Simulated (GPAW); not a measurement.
Runs of GPAW 26.7.0 on AlAu. The structure is cubic, space group Pm-3m (No. 221). Conventional cell: a = 3.224 Å, b = 3.224 Å, c = 3.224 Å, α = 90.00°, β = 90.00°, γ = 90.00°. Au (site symmetry m-3m) has 8 Al at 2.79 Å as nearest neighbours. Al (site symmetry m-3m) has 8 Au at 2.79 Å as nearest neighbours. The cell comes from a database or a generator and needn't be the stable form of this composition.

```tsv
task	level	cell	optimizer	fmax	max steps	convergence	band path	gap on the mesh (eV)	pressure (GPa)	relaxed volume (Å³/atom)
relaxation of cell and atoms	PBEsol+D3	relaxed	BFGS	0.02 eV/Å	60	density=1e-05 forces=0.0001	-	none	-0.1	15.72
band structure	PBEsol	as given	-	-	-	-	GXMGRX,MR	-	-4.5	-
relaxation of cell and atoms	PBEsol+D3(BJ)+ATM	relaxed	BFGS	0.02 eV/Å	60	density=1e-05 forces=0.0001	-	none	-0.1	15.65
relaxation of cell and atoms	PBEsol	relaxed	BFGS	0.02 eV/Å	60	density=1e-05 forces=0.0001	-	none	0.0	(b)
relaxation of cell and atoms	PBEsol+D4	relaxed	BFGS	0.02 eV/Å	60	density=1e-05 forces=0.0001	-	none	-0.1	15.78
relaxation of cell and atoms	PBEsol+D3(BJ)	relaxed	BFGS	0.02 eV/Å	60	density=1e-05 forces=0.0001	-	none	-0.1	(a)
```

Alike in all rows: potentials or basis PAW data sets generated in the run's folder for this functional, pw; no spin polarisation; k mesh 8 × 8 × 8; cutoff (eV) 600; smearing fermi-dirac 0.05 eV.

Problem. Fill in the values left out.

Solution. (a) 15.54; (b) 16.11.

Caveats: with this Au data set, volumes or pressures lay over 1.5 % or 2 GPa off other programs in two to four cells of ten; the real-space grid changes only in steps as the cell moves (some runs); pairwise dispersion overbinds metals, which lowers pressure and volume (some runs).

A k mesh can miss the band edges, and the runs leave out spin-orbit coupling on Au.

A gap of «none» marks a metal or a gap under the smearing width.

Not every run made on this cell is shown here.

Timing: 6 timed runs behind this (inputs of 2 atoms) took 31 to 51 s of wall time each (median 48 s), on one thread of Arm Neoverse V1. Of these: PBEsol band structure, 31 s; PBEsol cell relaxation, 46 s; PBEsol+D3 cell relaxation, 47 s; PBEsol+D3(BJ) cell relaxation, 48 s; PBEsol+D4 cell relaxation, 51 s. Each time covers all that its run computed. The hosts were shared, so the times are rough.
